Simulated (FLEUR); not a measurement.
**HfS2: band structure with LDA (Wigner correlation)**

**Measured values to compare with.**

From “Stress-Tuned Optical Transitions in Layered 1T-MX2 (M= Hf, Zr, Sn; X= S, Se) Crystals”, 2022, arxiv:2210.12074, for a bulk crystal of HfS2: band gap 1.96 eV (indirect).

HfS2:

```xyz
3
Lattice="3.6397 0.0000 0.0000 -1.8198 3.1520 0.0000 0.0000 0.0000 6.0556" Properties=species:S:1:pos:R:3 pbc="T T T"
Hf    0.0000    0.0000    0.0000
S     0.0000    2.1014    1.4294
S     1.8198    1.0507    4.6262
```

The cell is a database's computed one.

```json
{
 "Program": "FLEUR MaX-R8.1 (patched build s14)",
 "Task": "band structure",
 "Functional": "LDA (Wigner correlation)",
 "Potentials or basis": "all-electron",
 "Basis": "FLAPW",
 "Kmax": "4.32 1/bohr",
 "k mesh": "8 × 8 × 5",
 "Occupations": "fermi-dirac, width 0.05 eV",
 "Spin": "no spin polarisation",
 "Gmax": "13.4 1/bohr",
 "Muffin-tin radii": "Hf 2.59, S 1.85 bohr",
 "lmax": "Hf 10, S 7",
 "Local orbitals a species": "Hf 4, S 4",
 "Max iterations": "60",
 "Mixing factor": "0.05",
 "Mixer": "Anderson",
 "Mixer history": "15",
 "Density convergence": "1e-05 me/bohr^3"
}
```

```yaml
Band_gap_on_the_k_mesh: 1.01 eV, indirect (least direct gap 1.73 eV)
Band_gap_along_the_path: 0.98 eV, indirect (least direct gap 1.80 eV)
Valence_electrons_inside_the_program's_atomic_spheres: Hf 23.88; S 3.39 (radii Hf 2.59, S 1.85 bohr)
```

Levels at the corners of the path, in eV from the valence-band top:
```
point  band 15  band 16  band 17  band 18  band 19  band 20  band 21  band 22  band 23  band 24
    Γ    -2.81    -2.81    -0.07    -0.02    -0.02     1.84     1.84     2.50     5.08     5.50
    M    -2.91    -2.49    -2.48    -1.82    -1.25     1.15     3.88     3.90     6.10     6.39
    K    -3.55    -3.55    -2.08    -2.08    -1.66     2.41     3.60     3.60     5.56     5.56
    Γ    -2.81    -2.81    -0.07    -0.02    -0.02     1.84     1.84     2.50     5.08     5.50
    A    -2.78    -2.78    -1.73    -0.12    -0.12     1.81     1.81     2.77     5.84     5.84
    L    -3.41    -2.60    -2.35    -1.07    -0.91     0.98     3.89     3.92     5.50     5.95
    H    -3.70    -3.70    -2.10    -1.79    -1.79     2.59     3.28     3.28     6.11     6.11
    A    -2.78    -2.78    -1.73    -0.12    -0.12     1.81     1.81     2.77     5.84     5.84
    L    -3.41    -2.60    -2.35    -1.07    -0.91     0.98     3.89     3.92     5.50     5.95
    M    -2.91    -2.49    -2.48    -1.82    -1.25     1.15     3.88     3.90     6.10     6.39
    K    -3.55    -3.55    -2.08    -2.08    -1.66     2.41     3.60     3.60     5.56     5.56
    H    -3.70    -3.70    -2.10    -1.79    -1.79     2.59     3.28     3.28     6.11     6.11
```

Core levels (eV from the Fermi level):
```tsv
atom	levels
1 Hf	1s1/2 -65139.0, 2s1/2 -11129.4, 2p1/2 -10632.1, 2p3/2 -9441.5, 3s1/2 -2531.0, 3p1/2 -2310.2, 3p3/2 -2055.1, 4s1/2 -504.9, 3d3/2 -1680.2, 3d5/2 -1624.6, 4p1/2 -414.5, 4p3/2 -355.9, 4d3/2 -207.1, 4d5/2 -196.3
2 S	1s1/2 -2388.4, 2s1/2 -202.9, 2p1/2 -149.5, 2p3/2 -148.2
3 S	1s1/2 -2388.4, 2s1/2 -202.9, 2p1/2 -149.5, 2p3/2 -148.2
```

It took 2.3 min on 1 thread of AMD EPYC 7R43 64-Core Processor (Zen 3) (shared host), peak memory 0.07 GiB.

Against the measured gap of HfS2, 1.96 eV (indirect; quoted in “Stress-Tuned Optical Transitions in Layered 1T-MX2 (M= Hf, Zr, Sn; X= S, Se) Crystals”, 2022, arxiv:2210.12074), the calculated 0.98 eV is off by -0.98 eV. Spin-orbit coupling on Hf is left out. The value is that of LDA (Wigner correlation), without temperature or zero-point motion. The cell is a database's relaxed one, not the measured one, which moves gaps too.

Caveat: spin-orbit coupling is left out, which moves the levels of the heavy elements.
